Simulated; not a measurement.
Working through a convergence test of the plane-wave cutoff of ZrRh, space group Pm-3m

Computed with an electronic-structure code through its Python package.

`zrrh.cif`
```cif
data_ZrRh
_cell_length_a 3.255000
_cell_length_b 3.255000
_cell_length_c 3.255000
_cell_angle_alpha 90.00000
_cell_angle_beta 90.00000
_cell_angle_gamma 90.00000
_symmetry_space_group_name_H-M 'P 1'
_symmetry_Int_Tables_number 1
loop_
_symmetry_equiv_pos_as_xyz
'x, y, z'
loop_
_atom_site_label
_atom_site_type_symbol
_atom_site_fract_x
_atom_site_fract_y
_atom_site_fract_z
Zr1 Zr    0.500000    0.500000    0.500000
Rh2 Rh    0.000000    0.000000    0.000000
```

At the Python prompt:
```pycon
>>> import dft as az
>>> from ase.io import read
>>> import pandas as pd
>>> XC = 'LDA'
>>> FILLING = 'cold'
>>> SMEARING_WIDTH = 0.01
>>> TOLERANCE = 1e-07
>>> atoms = read('zrrh.cif')
>>> structure = az.Crystal.from_ase(atoms)
>>> structure.resolved().tree()['lattice']
((3.255, 0.0, 0.0), (0.0, 3.255, 0.0), (0.0, 0.0, 3.255))
>>> setup = (
...     structure.calculation()
...     .functional(XC)
...     .kpoints(4)  # the mesh must be finer for metals
...     .occupations(FILLING, width=SMEARING_WIDTH)
...     .scf(tolerance=TOLERANCE)
...     .stress()
... )
>>> rows = []
>>> for value in [300, 375, 450, 525, 600]:
...     report = setup.basis(value).run(threads=1, pin='off').report
...     rows.append((value, report['free_energy_ev'] / len(report['lattice']['sites']), report['n_iterations'], sum(report['stress_gpa'][i][i] for i in range(3)) / 3, report['n_pw']))
...
DeckWarning: basis.ecutwfc = 300 eV is below the records' recommended 420 eV, and the density's cutoff is lower with it unless basis.ecutrho_ratio is high enough to keep the records' density cutoff: compare with a run at a higher cutoff
DeckWarning: output.stress: scf.convergence.dr2_threshold = 1e-7 eV (the SCF's general default) is looser than the 2e-10 eV advised for a printed stress (1e-10 eV for each atom of the cell: 2). What [...]
DeckWarning: basis.ecutwfc = 375 eV is below the records' recommended 420 eV, and the density's cutoff is lower with it unless basis.ecutrho_ratio is high enough to keep the records' density cutoff: compare with a run at a higher cutoff
>>> table = pd.DataFrame(rows, columns=['cutoff (eV)', 'F/atom (eV)', 'iterations', 'P (GPa)', 'plane waves'])
>>> table.round(5)
   cutoff (eV)  F/atom (eV)  iterations  P (GPa)  plane waves
0          300  -5178.68081           6 -2.31710          437
1          375  -5178.79311           8 -2.47472          587
2          450  -5178.79597           8 -2.52574          739
3          525  -5178.79639           8 -2.52937          925
4          600  -5178.79649           8 -2.52965         1189
>>> # the last row is the reference
>>> for row in rows[:-1]:
...     shift = 1000 * (row[1] - rows[-1][1])
...     print(f'{row[0]}: {shift:+.2f} meV/atom' + ('  (within 2 meV)' if abs(shift) < 2 else ''))
...
300: +115.68 meV/atom
375: +3.38 meV/atom
450: +0.52 meV/atom  (within 2 meV)
525: +0.10 meV/atom  (within 2 meV)
```

From 450 eV on it stays within 2 meV an atom of the value at 600 eV; the first row (300 eV) is off by 115.7 meV and the last but one by 0.10 meV. The energy falls steadily, as expected when plane waves are added. The pressure moves from -2.32 to -2.53 GPa (the program's stress holds a Pulay correction, so it settles early).

Caveats:
- Spin is left out of this run.
- For a metal this mesh is far too coarse, so the numbers only illustrate the procedure.
- Pressure is positive in compression.
- The structure is a deposited one; some such entries were measured under pressure or heat, so a shift against it needn't be the functional's error alone.
- Warnings are shown shortened and without file and line.
- Shifts are counted from the last row, which is itself no proven limit.
- Wall time of the script: 3 s on 1 thread of Intel(R) Xeon(R) 6975P-C (Granite Rapids), with other jobs on the host, peak memory 0.48 GiB.
